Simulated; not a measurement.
Runs of the program on TiAs. It takes space group P6_3/mmc (No. 194, hexagonal). The conventional cell has a = 3.680 Å, b = 3.680 Å, c = 6.024 Å, α = 90.00°, β = 90.00°, γ = 120.00°. As (site symmetry -6m2) has 6 Ti at 2.60 Å as nearest neighbours. Ti (site symmetry -3m) has 6 As at 2.60 Å as nearest neighbours. The cell is a database's computed one.

| task | level | potentials or basis | U | k mesh | cutoff (eV) | smearing | basis error allowed | mesh quality | gap on the mesh (eV) | pressure (GPa) |
| --- | --- | --- | --- | --- | --- | --- | --- | --- | --- | --- |
| band structure | PBEsol | all-electron LAPW, inner shells corrected to Dirac's equation | - | 8 × 8 × 5 | 244 | fermi-dirac 0.05 eV | 0.002 eV/atom | not flagged | - | -3.5 |
| density of states | PBEsol+U | all-electron LAPW, scalar-relativistic | Ti d U = 4 eV | 8 × 8 × 5 | 244 | fermi-dirac 0.05 eV | 0.002 eV/atom | not flagged | none | 1.5 |
| band structure | PBEsol | all-electron PAW datasets made for the crystal | - | 8 × 8 × 5 | 320 | fermi-dirac 0.05 eV | - | not flagged | - | -3.5 |
| single point | PBEsol | all-electron LAPW, scalar-relativistic | - | 8 × 8 × 5 | 265 | fermi-dirac 0.05 eV | 0.001 eV/atom | not flagged | none | -3.5 |
| single point | PBEsol | all-electron LAPW, scalar-relativistic | - | 5 × 5 × 3 | 244 | fermi-dirac 0.03 eV | 0.002 eV/atom | coarse | none | (a) |

Alike in all rows: no spin polarisation; cell as given.

Problem. Fill in the values left out.

Solution. (a) -3.6.

Caveats: some runs use coarse meshes; U is the effective U less J, on atomic orbitals that reach past the spheres (some runs); U without spin polarisation on a metal has little footing (some runs); the U is typed as a test and isn't derived for this compound (some runs); the k mesh is thin for a metal, which can move the energy by tens of meV per atom (some runs).

A k mesh can miss the band edges, and the runs leave out spin-orbit coupling on As.

A gap of «none» marks a metal or a gap under the smearing width.

Not every run made on this cell is shown here.

Cost: 5 timed runs behind this (inputs of 4 atoms) took 4 to 53 s of wall time each (median 16 s), on 2 threads of various Arm Neoverse and Intel Xeon processors. Of these: PBEsol single point (2 runs), 4 to 12 s each; PBEsol band structure (2 runs), 40 to 53 s each. Launch command: `dft run input.yaml --threads 2 --pin off --max-ram 8192MiB --backend cpu --events-out ev --progress --plain --runs-dir out`. The times give a sense of scale, and aren't a controlled comparison. The hosts were shared, so the times are rough. The program was a development build.
